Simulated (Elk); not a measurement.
# Eigenvalues along a path: Li$_{2}$S

```
cell (Å)
  0.0000 2.8445 2.8445
  2.8445 0.0000 2.8445
  2.8445 2.8445 0.0000
atom  nuclear charge  fractional position
  1  3.00  0.2500 0.2500 0.2500
  2  3.00  0.7500 0.7500 0.7500
  3  16.00  0.0000 0.0000 0.0000
```

The cell is entry 1537944 of the Crystallography Open Database, unrelaxed; the entry departs somewhat from later or room-temperature determinations.

Level of theory: DFT with PBE, scalar-relativistic, in Elk 11.2.3 (with local patches); a Γ-centred 10×10×10 k mesh, Fermi–Dirac smearing of 0.054 eV, R·Kmax = 7.5, lmax = 8, sphere radii Li 1.98, S 2.42 bohr, no spin polarisation. all-electron APW+lo with Dirac cores.

The Elk basis is close to the shipped one, so empty levels can be off by a tenth of an eV or more.

Path points, in fractions of the reciprocal vectors: Γ (0.000, 0.000, 0.000), X (0.500, 0.000, 0.500), U (0.625, 0.250, 0.625), K (0.375, 0.375, 0.750), L (0.500, 0.500, 0.500), W (0.500, 0.250, 0.750). The distance column jumps between branches of the path. Levels in eV from the valence-band top; bands 3 to 7, counted from the lowest band of the run. The gap is 3.41 eV.

```
# k(1/Å) point b3 b4 b5 b6 b7
0.000 Γ -11.03 0.00 0.00 0.00 4.31
0.105 - -11.02 -0.08 -0.04 -0.04 4.41
0.210 - -10.99 -0.31 -0.16 -0.16 4.67
0.316 - -10.94 -0.61 -0.34 -0.34 4.95
0.421 - -10.87 -0.93 -0.55 -0.55 5.07
0.526 - -10.79 -1.25 -0.76 -0.76 4.91
0.631 - -10.70 -1.54 -0.96 -0.96 4.56
0.736 - -10.62 -1.78 -1.13 -1.13 4.16
0.841 - -10.55 -1.97 -1.27 -1.27 3.81
0.947 - -10.50 -2.09 -1.37 -1.37 3.55
1.052 - -10.48 -2.16 -1.42 -1.42 3.42
1.104 X -10.47 -2.17 -1.42 -1.42 3.41
1.153 - -10.47 -2.16 -1.44 -1.42 3.43
1.251 - -10.47 -2.14 -1.56 -1.38 3.63
1.348 - -10.47 -2.09 -1.75 -1.31 3.98
1.446 - -10.47 -2.02 -1.97 -1.21 4.39
1.495 U -10.47 -2.07 -1.97 -1.15 4.61
2.171 K -10.47 -2.07 -1.97 -1.15 4.61
2.278 - -10.49 -2.25 -1.85 -1.00 5.06
2.384 - -10.52 -2.34 -1.69 -0.83 5.49
2.491 - -10.57 -2.33 -1.51 -0.66 5.88
2.597 - -10.63 -2.21 -1.30 -0.49 6.24
2.704 - -10.71 -1.99 -1.07 -0.34 6.18
2.810 - -10.79 -1.67 -0.83 -0.22 5.76
2.917 - -10.87 -1.28 -0.58 -0.13 5.36
3.023 - -10.94 -0.85 -0.36 -0.06 5.00
3.130 - -10.99 -0.44 -0.17 -0.03 4.67
3.236 - -11.02 -0.12 -0.04 -0.01 4.41
3.343 Γ -11.03 0.00 0.00 0.00 4.31
3.443 - -11.02 -0.12 -0.02 -0.02 4.40
3.544 - -10.99 -0.44 -0.06 -0.06 4.63
3.645 - -10.95 -0.87 -0.13 -0.13 4.92
3.745 - -10.88 -1.34 -0.22 -0.22 5.20
3.846 - -10.81 -1.80 -0.30 -0.30 5.47
3.947 - -10.74 -2.20 -0.38 -0.38 5.70
4.047 - -10.68 -2.52 -0.44 -0.44 5.90
4.148 - -10.63 -2.75 -0.48 -0.48 6.04
4.249 - -10.60 -2.86 -0.51 -0.51 6.12
4.299 L -10.60 -2.88 -0.51 -0.51 6.13
4.351 - -10.60 -2.87 -0.53 -0.52 6.15
4.455 - -10.59 -2.83 -0.67 -0.58 6.29
4.559 - -10.56 -2.74 -0.90 -0.69 6.16
4.664 - -10.54 -2.62 -1.18 -0.86 5.93
4.768 - -10.51 -2.45 -1.44 -1.06 5.74
4.872 - -10.48 -2.26 -1.65 -1.29 5.60
4.976 - -10.47 -2.04 -1.78 -1.54 5.52
5.080 W -10.46 -1.83 -1.83 -1.76 5.50
5.181 - -10.46 -1.93 -1.74 -1.72 5.18
5.281 - -10.46 -2.02 -1.67 -1.62 4.60
5.381 - -10.47 -2.09 -1.58 -1.53 4.06
5.482 - -10.47 -2.14 -1.49 -1.46 3.65
5.582 - -10.47 -2.16 -1.43 -1.43 3.44
5.632 X -10.47 -2.17 -1.42 -1.42 3.41
```

The Elk run behind this (3 atoms in its input) took 41 s (wall time) on one thread of Arm Neoverse N1. Command: `OMP_NUM_THREADS=1 elk`. The host was shared, so the time is rough.
